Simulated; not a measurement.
Runs of the program on YSi. Symmetry: Cmcm, No. 63, orthorhombic system. Conventional cell: a = 4.287 Å, b = 10.568 Å, c = 3.834 Å, α = 90.00°, β = 90.00°, γ = 90.00°. Y (site symmetry m2m) has 7 Si at 2.96 to 3.13 Å as nearest neighbours. Around Si (site symmetry m2m) lie 2 Si at 2.49 Å. The cell is a database's computed one.

| task | level | cell | k mesh | points for each segment of the path | mesh quality | gap on the mesh (eV) | pressure (GPa) | relaxed volume (Å³/atom) | largest force (eV/Å) |
| --- | --- | --- | --- | --- | --- | --- | --- | --- | --- |
| band structure | HSE06 | as given | 4 × 4 × 4 | 4 | coarse | none | -0.7 | - | 0.09 |
| relaxation of cell and atoms | PBEsol+D4 | relaxed | 7 × 7 × 7 | - | not flagged | - | 0.0 | (b) | - |
| relaxation of cell and atoms | RPBE+D3(BJ) | relaxed | 7 × 7 × 7 | - | not flagged | none | 0.0 | (a) | 0.01 |
| relaxation of cell and atoms | RPBE+D4 | relaxed | 7 × 7 × 7 | - | not flagged | - | 0.0 | 21.14 | 0.01 |
| relaxation of cell and atoms | PBEsol+D3(BJ) | relaxed | 7 × 7 × 7 | - | not flagged | - | 0.0 | 20.37 | - |

Alike in all rows: potentials or basis built-in PAW; no spin polarisation; cutoff (eV) 420; smearing fermi-dirac 0.05 eV.

Task: Fill in the values left out.

Result: (a) 17.61; (b) 20.74.

Caveats: some runs use coarse meshes; the PAW data sets come from PBE, with cores solved anew for the run's functional, which leaves a small shift of forces and pressure; the plane-wave basis is chosen anew once the cell has moved, so the energies of steps on either side of that aren't comparable (some runs); the thresholds are loose for stress (some runs); the volume moved by over 15 % (some runs); pairwise dispersion overbinds metals, which lowers pressure and volume (some runs).

A k mesh can miss the band edges, and the runs leave out spin-orbit coupling on Y.

A gap of «none» marks a metal or a gap under the smearing width.

Runs at the PBE level aren't shown here.

Wall time of the runs with 4 atoms in the input: PBEsol+D3(BJ) cell relaxation, 9.2 s; RPBE+D4 cell relaxation, 9.3 s; PBEsol+D4 cell relaxation, 11 s; RPBE+D3(BJ) cell relaxation, 13 s; HSE06 band structure, 3.8 min. They ran on 2 threads of Intel Xeon 6975P-C (Granite Rapids) or Intel Xeon Platinum 8488C (Sapphire Rapids). Launch command: `dft run input.yaml --threads 2 --pin off --max-ram 5632MiB --backend cpu --events-out ev --progress --plain --runs-dir out`. This isn't a like-for-like benchmark. The hosts were shared with other jobs. The program was a development build.
